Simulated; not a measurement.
Runs of the program on SbAs. The structure is trigonal, space group R3m (No. 160). Conventional cell: a = 4.065 Å, b = 4.065 Å, c = 11.150 Å, α = 90.00°, β = 90.00°, γ = 120.00°. Around Sb (site symmetry 3m) lie 3 As at 2.73 Å. Around As (site symmetry 3m) lie 3 Sb at 2.73 Å. The cell is a database's computed one.

| task | level | potentials or basis | spin | cell | k mesh | cutoff (eV) | smearing | basis error allowed | gap on the mesh (eV) | pressure (GPa) | largest force (eV/Å) |
| --- | --- | --- | --- | --- | --- | --- | --- | --- | --- | --- | --- |
| band structure | PBEsol | all-electron LAPW, non-relativistic | off | as given | 8 × 8 × 8 | 251 | fermi-dirac 0.05 eV | 0.001 eV/atom | - | -1.5 | (a) |
| single point | PBE | all-electron LAPW, scalar-relativistic | off | as given | 8 × 8 × 8 | 251 | gaussian 0.014 eV | 0.001 eV/atom | none | 1.2 | 0.16 |
| band structure | PBEsol | all-electron LAPW, scalar-relativistic | off | as given | 8 × 8 × 8 | 251 | fermi-dirac 0.05 eV | 0.001 eV/atom | - | -1.7 | 0.10 |
| band structure | PBEsol | all-electron PAW datasets made for the crystal | off | as given | 8 × 8 × 8 | 160 | fermi-dirac 0.05 eV | - | - | -1.7 | 0.10 |
| band structure | PBEsol | all-electron LAPW, inner shells corrected to Dirac's equation | off | as given | 8 × 8 × 8 | 251 | fermi-dirac 0.05 eV | 0.001 eV/atom | - | -1.7 | 0.10 |
| single point | PBE | all-electron LAPW, scalar-relativistic | off | as given | 8 × 8 × 8 | 251 | gaussian 0.029 eV | 0.001 eV/atom | none | 1.2 | 0.16 |
| band structure | BLYP | all-electron LAPW, scalar-relativistic | off | as given | 8 × 8 × 8 | 251 | fermi-dirac 0.05 eV | 0.001 eV/atom | - | 5.5 | 0.16 |
| relaxation of cell and atoms | revPBE | all-electron LAPW, scalar-relativistic | off | relaxed | 8 × 8 × 8 | - | fermi-dirac 0.05 eV | 0.001 eV/atom | - | 0.0 | - |
| single point | PBE | all-electron LAPW, scalar-relativistic | off | as given | 8 × 8 × 8 | 251 | gaussian 0.019 eV | 0.001 eV/atom | none | 1.2 | 0.16 |
| band structure | PBEsol | all-electron LAPW, relativistic spinors | SOC, no magnetisation | as given | 6 × 6 × 6 | 251 | fermi-dirac 0.05 eV | 0.001 eV/atom | - | -1.8 | 0.05 |
| band structure | PBEsol | all-electron LAPW, scalar-relativistic | off | as given | 6 × 6 × 6 | 251 | fermi-dirac 0.05 eV | 0.001 eV/atom | - | -1.8 | 0.05 |

Q: Estimate the missing entries.

A: (a) 0.18.

Caveats: spin-orbit coupling is left out, which moves the levels of the heavy elements (some runs); the k mesh is thin for a metal, which can move the energy by tens of meV per atom (some runs); relativity is left out, which matters for the heavier elements (some runs).

A k mesh can miss the band edges, and rows without SOC leave out spin-orbit coupling on As, Sb.

A gap of «none» marks a metal or a gap under the smearing width.

The runs don't all hold the same shells in valence.

Wall time of the runs with 2 atoms in the input: PBE single point (3 runs), 33 to 37 s each; BLYP band structure, 37 s; PBEsol band structure (5 runs), 39 s to 1.7 min each; revPBE cell relaxation, 2.4 min; PBEsol band structure with spin-orbit coupling, 4.9 min. They ran on one thread of AMD EPYC (Zen 3) or Arm Neoverse V1. Launch command: `dft run input.yaml --threads 1 --pin off --max-ram 3072MiB --backend cpu --events-out ev --progress --plain --runs-dir out`. The times give a sense of scale, and aren't a controlled comparison. The hosts were shared with other jobs. The program was a development build.
